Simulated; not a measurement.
This input for Sr2CuO3 was spoiled on purpose:

```yaml
crystal:
  lattice:
    - [-1.7553058065, 1.9644980178, 6.2931746721]
    - [1.7553058065, -1.9644980178, 6.2931746721]
    - [1.7553058065, 1.9644980178, -6.2931746721]
  atoms:
    - { symbol: Sr, position: [0.1467827581, 0.6467827581, 0.5] }
    - { symbol: Sr, position: [0.8532172419, 0.3532172419, 0.5] }
    - { symbol: Cu, position: [0.5, 0.0, 0.5], spin: 1.0 }
    - { symbol: O, position: [0.3459537752, 0.8459537752, 0.5] }
    - { symbol: O, position: [0.6540462248, 0.1540462248, 0.5] }
    - { symbol: O, position: [0.0, 0.0, 0.0] }
basis:
  ecutwfc: 500
  ecutrho_ratio: 4
kpoints:
  mp_grid: { grid: [10, 10, 10] }
hamiltonian:
  xc: r2scan
scf:
  occupations: { method: gaussian, width: 0.05 }
  max_iter: 1
output:
  forces: true
  stress: true
magnetization:
  spin_polarized: true
```

Launched as:
```sh
dft run input.yaml --threads 4 --pin off --max-ram 7168MiB --backend cpu --events-out ev --progress --plain --runs-dir out
```

Q: What is wrong with it?

A: Too few SCF iterations. Against the sound input: scf.max_iter: 1.

What the program printed:

SCF trace (energy estimate counted from the last row):
| iteration | ΔE (eV) | density residual (eV) | M (μB) |
| --- | --- | --- | --- |
| 1 | 0.000 | 1.31e1 | 0.375 |

```
Error: did not converge after 1 iterations: dr2 = 1.31e1 (threshold 1.00e-7), under the density mixer `broyden`, which `scf.mixing.algorithm: auto` chose by the deck's other keys (type `scf.mixing.algorithm: broyden` to keep it); raise `scf.max_iter`, which need not help a stalled SCF, or adjust the mixing (`scf.mixing`) or, under a smearing, its width (`scf.occupations.width`, in either direction: another width is another result); this SCF holds its density and magnetisation to the symmetry operations that it keeps, and cannot end on a state that breaks one of them: if the state sought breaks one, re-run with `crystal.symmetry.detect: false`, without `crystal.symmetry.time_reversal: true`, on a non-collinear deck whose state breaks time reversal, with `crystal.symmetry.time_reversal: false` beside it (there exact exchange or a DFT+U term alone can polarise the run; a magnetic state wants …
```

The run ended without convergence. It ran for 7.2 s on 4 threads of Arm Neoverse V2, with other jobs on the host, peak memory 1.1 GiB. The run before the change (r²SCAN, 500 eV, 10×10×10 mesh) gave:

| run | P (GPa) | gap on the mesh (eV) | cell moment (μB) | largest force component (eV/Å) |
| --- | --- | --- | --- | --- |
| sound | 0.0 | metal | 0.00 | 0.000 |

The two runs also differ in their start: the sound one had the moments 0.00, 0.00, 0.05, 0.00, 0.00, 0.00 μB typed, and went on from the state of an earlier run.

The chain of runs began from a cell as deposited in COD, expanded in volume.

Of that run: The starting moments died out; a magnetic state reached from other starts isn't excluded. No antiparallel order was tried, and in such compounds it can hold moments and open a gap where a parallel start collapses.
